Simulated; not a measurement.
## Si2Mo: the effect of functional

Si2Mo:

```
CELL_PARAMETERS angstrom
-1.56734 1.56734 3.85026
1.56734 -1.56734 3.85026
1.56734 1.56734 -3.85026
ATOMIC_POSITIONS crystal
Mo 0.00000 0.00000 0.00000
Si 0.66700 0.66700 0.00000
Si 0.33300 0.33300 0.00000
```

The cell isn't the ideal one: volume scaled by 0.94.

Alike in all runs:

* Program: an electronic-structure code
* Task: single point
* Potentials or basis: all-electron LAPW, scalar-relativistic
* Cutoff: 215 eV (chosen from the basis error)
* Basis error allowed: 0.002 eV/atom
* k mesh: 12 × 12 × 12
* Occupations: fermi-dirac, width 0.05 eV
* Spin: no spin polarisation

```csv
functional,pressure (GPa),largest force (eV/Å)
LDA,8.3,0.28
PBEsol,?,?
r2SCAN,14.0,0.24
```

Problem. What does the run with functional PBEsol give?

Solution. Pressure 12.3 GPa; largest force 0.23 eV/Å.

Wall time of the runs with 3 atoms in the input: PBEsol single point, 21 s; LDA single point, 21 s; r2SCAN single point, 24 s. They ran on 2 threads of Arm Neoverse V2. This isn't a like-for-like benchmark. The hosts were shared with other jobs. The program was a development build.
